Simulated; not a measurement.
Here is a calculation.

The input input.yaml:

```yaml
crystal:
  lattice:
    - [3.9924001523, 0.0, 0.0]
    - [-1.9962000762, 3.457519954, 0.0]
    - [0.0, 0.0, 7.03236271]
  atoms:
    - { symbol: Hf, position: [0.0, 0.0, 0.0] }
    - { symbol: Te, position: [0.6666666667, 0.3333333333, 0.75269935] }
    - { symbol: Te, position: [0.3333333333, 0.6666666667, 0.24730065] }
hamiltonian:
  xc: pbe0
  pseudopotentials: { kind: paw, partial_waves: polarizable }
kpoints:
  mp_grid: { grid: [4, 4, 2] }
scf:
  occupations: { method: methfessel_paxton, width: 0.1 }
  eigensolver: { kind: davidson }
output:
  forces: true
  stress: true
  eigenvalues: true
  bader: true
  populations: true
basis:
  precision: f64
```

Potentials or basis: built-in PAW polarizable.

The run is started by

```bash
$ dft run input.yaml --threads 2 --pin off --max-ram 5120MiB --backend cpu --events-out ev --progress --plain --runs-dir out
```

(1) Predict the Bader charges.

(2) What does it give for the largest force?

Answers

(1) Hf +1.88; Te -0.94 e.

(2) 0.102 eV/Å.

Caveat: the k mesh is coarse (spacing up to 0.45 Å⁻¹), so the values aren't converged, least of all with exact exchange; the PAW data sets come from PBE, with cores solved anew for the run's functional, which leaves a small shift of forces and pressure.

Cost: a run of the calculation behind this (3 atoms in its input) took 73 s (wall time) on 2 threads of Intel Xeon Platinum 8175M (Skylake/Cascade Lake). The host was shared, so the time is rough. The program was a development build.
